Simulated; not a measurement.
Input and command of a calculation (plane waves; scalar-relativistic PAW potentials unless the input names others):

```yaml
crystal:
  lattice:
    - [3.8123023665, 0.0, 0.0]
    - [-1.9061511833, 3.3015506963, 0.0]
    - [0.0, 0.0, 26.7818296193]
  atoms:
    - { symbol: Si, position: [0.0, 0.0, 0.3173793621] }
    - { symbol: Ni, position: [0.6666666667, 0.3333333333, 0.34643574] }
    - { symbol: Si, position: [0.3333333333, 0.6666666667, 0.3754921179] }
    - { symbol: Si, position: [0.6666666667, 0.3333333333, 0.4336048736] }
    - { symbol: Ni, position: [0.3333716765, 0.666743353, 0.4629354001] }
    - { symbol: Si, position: [3.25232e-05, 6.50464e-05, 0.4927657421] }
    - { symbol: Si, position: [0.3330666036, 0.6661332072, 0.5510546391] }
    - { symbol: Ni, position: [-0.0003463128, -0.0006926256, 0.577780345] }
    - { symbol: Si, position: [0.6664165981, 0.3328331963, 0.6117534662] }
    - { symbol: Zn, position: [0.9998344134, 0.9996688268, 0.66721982] }
basis:
  ecutwfc: "30 meV"
kpoints:
  mp_grid: { grid: [9, 9, 1] }
hamiltonian:
  xc: pbesol
scf:
  occupations: { method: gaussian, width: 0.1 }
  max_iter: 75
output:
  forces: true
  eigenvalues: true
efield:
  axis: 3
  dipole_correction: true
  ramp_width: 0.04
```

```bash
dft run input.yaml --threads 2 --pin off --max-ram 5120MiB --backend cpu --events-out ev --progress --plain --runs-dir out
```

Problem. Will this input run?

Solution. The program refuses it, because of a cutoff in the wrong unit (basis.ecutwfc: 420 → "30 meV"). With the sound run's settings it is accepted.

Abridged log:
```
Error: inconsistent input (basis.ecutwfc, kpoints): the smallest per-k basis holds n_pw = 0 plane waves (k-point 1, counted from 0 among those solved) but the deck needs at least 46 band(s) per channel, and no run solves more bands than the smallest per-k basis has plane waves; raise basis.ecutwfc until the smallest per-k basis, which caps the automatic band count, holds at least 46 plane waves
```